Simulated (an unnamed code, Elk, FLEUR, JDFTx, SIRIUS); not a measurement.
## Equation of state of RuSi under PBEsol

```yaml
crystal:
  lattice:
    - [2.91612, 0.00000, 0.00000]
    - [0.00000, 2.91612, 0.00000]
    - [0.00000, 0.00000, 2.91612]
  atoms:
    - { symbol: Ru, position: [0.00000, 0.00000, 0.00000] }
    - { symbol: Si, position: [0.50000, 0.50000, 0.50000] }
```

The cell comes from a database or a generator and needn't be the stable form of this composition.

The cell was scaled at fixed shape and fractions and run with FLEUR, all-electron, FLAPW; PBEsol, k mesh 9 × 9 × 9 on the cell of 2 atoms, fermi-dirac occupations of 0.05 eV, no spin polarisation, no spin-orbit coupling. Energies are those that the program minimises, any entropy of the smearing included. For a metal such a mesh isn't converged to the digits shown.

```csv
V (Å³/atom),energy over the lowest row (meV/atom)
11.6551,35.91
11.9031,?
12.1511,2.21
12.3990,0.00
12.6470,6.25
12.8950,20.09
13.1430,40.70
```

Problem. Fit the third-order Birch-Murnaghan form, give V0, B0 and B′, and predict the energy left open.

Solution. With y = (V0/V)^(2/3), E = E0 + (9 V0 B0/16) [(y - 1)³ B′ + (y - 1)² (6 - 4y)]. Least squares through the rows shown give V0 = 12.3359 Å³/atom, E0 = -0.27 meV, B0 = 278.7 GPa (1 eV/Å³ = 160.218 GPa) and B′ = 4.40, with a largest miss of 0.01 meV. At V = 11.9031 the form with these constants gives 13.81 meV; the run gave 13.84 meV an atom. Other set-ups at this level, from all their volumes (Å³/atom, GPa): Elk, all-electron APW+lo, large basis: V0 12.340, B0 278.6; JDFTx, PseudoDojo-SR-PBEsol-0.4.1-standard with smoothed tails: V0 12.344, B0 278.3; the unnamed code, all-electron LAPW, scalar-relativistic: V0 12.334, B0 278.5; SIRIUS, PseudoDojo 0.4.1 PBEsol standard (scalar relativistic): V0 12.343, B0 278.3.

Wall-clock times with 2 atoms in the input, where recorded: PBEsol equation of state in the unnamed code, 27 s on one thread of Intel Xeon 6975P-C (Granite Rapids). The times give a sense of scale. The hosts were shared, so the times are rough. The unnamed code was a development build.
